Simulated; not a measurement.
**Sb on a Ga site in AlGaN2**

Theory: DFT PBE, scalar-relativistic, plane waves, PAW. Settings: 420 eV cutoff, 2×2×2 k-mesh, shifted by half a step, Gaussian smearing of 0.01 eV, collinear spin in charge +1 alone.

Host crystal, relaxed:

```yaml
crystal:
  lattice:
    - [3.16827, 0.00000, 0.00000]
    - [0.00000, 3.16827, 0.00000]
    - [0.00000, 0.00000, 4.46314]
  atoms:
    - { symbol: Al, position: [0.50000, 0.50000, 0.50000] }
    - { symbol: Ga, position: [0.00000, 0.00000, 0.00000] }
    - { symbol: N, position: [0.50000, 0.00000, 0.73827] }
    - { symbol: N, position: [0.00000, 0.50000, 0.26173] }
```

Supercell of 32 atoms, rows in host cell vectors: -2 0 -1; 2 0 -1; 0 -2 1. Atoms relax at the host's cell, keeping the symmetry that the supercell leaves at the site. The cell is small, so energies carry finite-size errors of tenths of an eV. The host's Kohn–Sham gap is 2.65 eV. Atoms are taken from and returned to the elements' standard states. Charged cells are corrected for image charges with the computed static dielectric tensor (mean 9.6) and aligned with the host's potential at far atoms (alignment terms reach 1.07 eV; the program doubts the alignment in some charges, where it is up to 1.07 eV). No band-filling term is added, and the Fermi level counts from the host's valence band top.

Spin-orbit coupling is left out, which matters for the bands and energies of heavy elements.

Defect: Sb on a Ga site at (0.000, 0.000, 0.000) of the host cell.

What is the formation energy of the neutral defect?

4.95 eV.

Does the neutral defect carry a moment, and how do its surroundings relax?

The neutral run had no spin polarisation, so a moment wasn't tested. The nearest neighbours before are 4 N at 1.97 Å; after relaxation the atoms near the site are 4 N at 2.21 Å; the largest move is 0.25 Å.

Charges +2, +1, 0 were computed. Which is stable where in the gap?

Among the charges computed the stable one is +2 at the valence band top, changing to +1 at 1.74 eV, changing to 0 at 2.27 eV. Without the alignment that the program doubts, the level (+1/0) would lie at 2.80 eV, outside the gap, so these runs don't decide whether the defect changes charge there. Levels between neighbouring charges: (+2/+1) 1.74 eV, (+1/0) 2.27 eV.

Cost: 8 of the runs behind this took 1.9 to 78 s of wall time each (median 23 s), on 1 to 4 threads of Arm Neoverse N1 (where recorded). Among them: PBE single point, 12 s on 4 threads; PBE relaxation (3 runs), 38 to 78 s each on 4 threads. Launch command of the longest: `dft run input.yaml --threads 4 --pin off --max-ram 6144MiB --backend cpu --events-out ev --progress --plain --runs-dir out`. The times give a sense of scale, and aren't a controlled comparison. Some machines were shared, and the program was a development build.
